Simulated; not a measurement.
The system is MnPd.

```
Pd Mn
1.0
     3.11013    0.00000    0.00000
     0.00000    3.11013    0.00000
     0.00000    0.00000    3.11013
Pd Mn
1 1
Direct
  0.50000 0.50000 0.50000
  0.00000 0.00000 0.00000
```

The cell comes from a database or a generator and needn't be the stable form of this composition.

```yaml
Program: an electronic-structure code
Task: relaxation of cell and atoms
Functional: LDA
Potentials_or_basis: built-in PAW
Cutoff: "420 eV (not typed: the program's choice for these potentials)"
k_mesh: 9 × 9 × 9
Occupations: fermi-dirac, width 0.05 eV
Spin: collinear spin, ferromagnetic start
Starting_moments: "[0.0, 4.0] μB"
```

At the start: volume 15.04 Å³/atom.

**Question.** Where does the relaxation end?

**Answer.** It ends after 6 steps and the volume is 13.87 Å³/atom (-7.8 %); space group Pm-3m (No. 221, to 0.05 Å); moment 4.30 μB per cell.

Step by step:
```
step  energy change (eV)  largest force (eV/Å)  volume (Å³)
   1              0.0000                0.0000        30.08
   2             -0.0715                0.0000        26.71
   3             -0.0938                0.0000        27.92
   4             -0.0945                0.0000        27.76
   5             -0.0945                0.0000        27.74
   6             -0.0939                0.0000        27.74
```

Final structure:
```
Pd Mn
1.0
     3.02725    0.00000    0.00000
     0.00000    3.02725    0.00000
     0.00000    0.00000    3.02725
Pd Mn
1 1
Direct
  0.50000 0.50000 0.50000
  0.00000 0.00000 0.00000
```

Caveat: the plane-wave basis is chosen anew once the cell has moved, so the energies of steps on either side of that aren't comparable; the PAW data sets come from PBE, with cores solved anew for the run's functional, which leaves a small shift of forces and pressure.

The LDA cell relaxation behind this (2 atoms in its input) took 10 s of wall time on 2 threads of AMD EPYC 7R13 (Zen 3), with a peak memory of 0.39 GiB. Launch command: `dft run input.yaml --threads 2 --pin off --max-ram 5632MiB --backend cpu --events-out ev --progress --plain --runs-dir out`. The host was shared with other jobs. The program was a development build.
